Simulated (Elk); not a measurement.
**Pb: equation of state with LDA**

The system is Pb.

```
Pb
1.0
    -1.97966    1.97966    1.97966
     1.97966   -1.97966    1.97966
     1.97966    1.97966   -1.97966
Pb
1
Direct
  0.00000 0.00000 0.00000
```

This isn't the form of Pb at room conditions, which is fcc.

| Quantity | Value |
| --- | --- |
| Program | Elk 11.2.3 (patched build) |
| Task | equation of state |
| Functional | LDA |
| Potentials or basis | APW+lo converged |
| rgkmax | 10 |
| k mesh | 9 × 9 × 9 |
| Occupations | fermi-dirac, width 0.05 eV |
| Spin | no spin polarisation |
| Muffin-tin radii | Pb 2.8 bohr |
| gmaxvr | 20 |
| lmaxapw | 10 |
| lmaxo | 8 |
| nrmtscf | 1.5 |
| nxlo | 2 |
| lorbcnd | yes |
| nempty | 8 |
| epspot | 1e-06 |
| epsengy | 1e-05 |
| maxscl | 120 |
| tforce | yes |

The equilibrium volume is 28.75 Å³/atom (rough: see the caveat) and the bulk modulus is 55 GPa (rough).

Energy against volume, from the lowest point:
```
volume (Å³/atom)  energy (meV/atom)
          29.172               0.00
          29.792               4.85
          30.413              13.40
          31.034              24.92
          31.654              39.09
          32.275              55.56
          32.896              73.95
```

All runs of the series together: 97 s on 2 threads of Arm Neoverse V1, with other jobs on the host.

Caveat: the minimum lies near or beyond the end of the volumes run. Spin-orbit coupling is left out, which matters for the levels of Pb.
